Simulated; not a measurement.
## Quadrupolar parameters in KH2SNO3

The cell is a Materials Project structure (computed, not necessarily an observed phase), atoms as given.

Space group Pbcm (No. 57); a = 6.0309, b = 8.4847, c = 8.3408 Å.

| site | Wyckoff | site symmetry | x | y | z |
| --- | --- | --- | --- | --- | --- |
| K | 4c | 2.. | 0.6649 | 0.7500 | 0.0000 |
| H | 8e | 1 | 0.2412 | 0.6220 | 0.1499 |
| S | 4d | ..m | 0.1779 | 0.8615 | 0.2500 |
| N | 4d | ..m | 0.2937 | 0.6821 | 0.2500 |
| O21 | 4d | ..m | 0.9342 | 0.8454 | 0.2500 |
| O25 | 8e | 1 | 0.2621 | 0.9340 | 0.3978 |

One atom of each set is listed.

Method: Kohn–Sham DFT, r2SCAN, plane waves and PAW, scalar-relativistic, 500 eV cutoff, Γ-centred 4×3×3 k-points, Fermi–Dirac smearing 0.02 eV.

V_zz is the principal component of the electric field gradient with the largest magnitude, η = (V_xx − V_yy)/V_zz and C_Q = eQV_zz/h. ν_Q = 3|C_Q|/[2I(2I − 1)].

K-39: I = 3/2, Q = 60.30 mb; ²H: I = 1, Q = 2.858 mb; S-33: I = 3/2, Q = -69.40 mb; ¹⁴N: I = 1, Q = 20.44 mb; ¹⁷O: I = 5/2, Q = -25.58 mb. Q values from Pyykkö, Mol. Phys. 116, 1328 (2018).

(1) What field gradients does the calculation give at each kind of site?

## Answers

(1) 

| site | atoms | first shell | C_Q (MHz) | η | ν_Q (MHz) |
| --- | --- | --- | --- | --- | --- |
| K | 4 | 6 O at 2.76–3.01 Å, 2 N at 3.11 Å | -0.685 | 0.23 | 0.343 |
| H | 8 | 1 N at 1.03 Å; also 1 O at 2.16 Å | 0.219 | 0.14 | 0.329 |
| S | 4 | 3 O at 1.47–1.48 Å, 1 N at 1.68 Å | -4.51 | 0.13 | 2.26 |
| N | 4 | 2 H at 1.03 Å, 1 S at 1.68 Å; also 2 K at 3.11 Å | -4.27 | 0.36 | 6.40 |
| O21 | 4 | 1 S at 1.48 Å; also 2 K at 2.76 Å | -8.28 | 0.08 | 1.24 |
| O25 | 8 | 1 S at 1.47 Å; also 2 K at 2.85–3.01 Å | -8.18 | 0.17 | 1.23 |

At O21 and O25 V_zz points along its bond to S (within 1°) in each case. At H V_zz points along its bond to N (within 1°). At S V_zz points along its one bond to N (within 7°).

The largest force is 0.5 eV/Å, so the atoms aren't at the calculated equilibrium and relaxing them would move these values.

Run time: the run behind this (32 atoms in its input) took 60 s of wall time on one thread of Intel Xeon 6975P-C (Granite Rapids). The command was `dft run input.yaml --threads 1 --pin off --max-ram 2560MiB --backend cpu --events-out ev --progress --plain --runs-dir out`. The host was shared with other jobs. The program was a development build.
